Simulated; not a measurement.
Runs of the program on Y2C. Symmetry: R-3m, No. 166, trigonal system. Conventional cell: a = 3.625 Å, b = 3.625 Å, c = 17.964 Å, α = 90.00°, β = 90.00°, γ = 120.00°. Y (site symmetry 3m) has 3 C at 2.49 Å as nearest neighbours. Around C (site symmetry -3m) lie 6 Y at 2.49 Å.

| level | cutoff (eV) | mesh quality | gap on the mesh (eV) | pressure (GPa) | largest force (eV/Å) |
| --- | --- | --- | --- | --- | --- |
| LDA | 420 | coarse | none | -5.3 | 0.71 |
| PBE0 | 420 | not flagged | 0.78 | 0.3 | 0.27 |
| PBEsol | 420 | coarse | none | -3.0 | 0.56 |
| r2SCAN | 500 | coarse | none | (a) | (b) |
| r2SCAN0 | 500 | not flagged | 0.88 | 0.7 | 0.29 |

Alike in all rows: task projected density of states; potentials or basis built-in PAW; no spin polarisation; cell as given; k mesh 5 × 5 × 5; smearing fermi-dirac 0.05 eV.

Problem. Estimate the missing entries.

Solution. (a) 0.2; (b) 0.36.

Caveats: some runs use coarse meshes; the PAW data sets come from PBE, with cores solved anew for the run's functional, which leaves a small shift of forces and pressure; odd divisions of the mesh miss points on the zone boundary, where band edges often lie, so the gap on the mesh can be too wide (some runs); the thresholds are loose for stress (some runs).

A k mesh can miss the band edges, and the runs leave out spin-orbit coupling on Y.

A gap of «none» marks a metal or a gap under the smearing width.

Cost: 5 timed runs behind this (inputs of 3 atoms) took 1.9 to 54 s of wall time each (median 4.7 s), on 2 threads of Arm Neoverse V2. Launch command: `dft run input.yaml --threads 2 --pin off --max-ram 5632MiB --backend cpu --events-out ev --progress --plain --runs-dir out`. The hosts were shared with other jobs. The program was a development build.
